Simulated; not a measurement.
## AlNi: zone-centre modes under pressure

AlNi, Pm-3m, a = 2.894 Å. The structure is a Materials Project entry; whether it is the stable form wasn't checked. The program: PBE, PAW, 420 eV, Γ-centred 16×16×14 mesh on 2 atoms, Fermi-Dirac smearing 0.15 eV; no spin polarisation. Cell and atoms are relaxed at each pressure with the symmetry kept; optical modes at Γ by linear response, in cm⁻¹, the highest.

```tsv
P (GPa)	V (Å³/atom)	ω1
0	12.122	288.5
3	11.903	299.1
10	11.463	?
```

**Question.** Get the mode's Grüneisen parameter γ = −d ln ω/d ln V from the other rows and predict the missing frequency.

**Answer.** ln(V/V0) = 0.0000, -0.0182, -0.0559; a line through ln(ω/ω0) of the 2 known rows gives ω1: γ = 1.983, predicted 322.3, computed 321.5. The miss is 0.3 %, or 2 % of the shift under pressure, so a constant γ serves at that level. In a metal these frequencies hang on the mesh and smearing.

Spin polarisation was left out, and a magnetic state may lie lower.

Cost: 3 timed runs behind this (PBE phonon) took 22 to 24 s of wall time each, on one thread of AMD EPYC 9R45 (Zen 5). The hosts were shared with other jobs. The program was a development build.
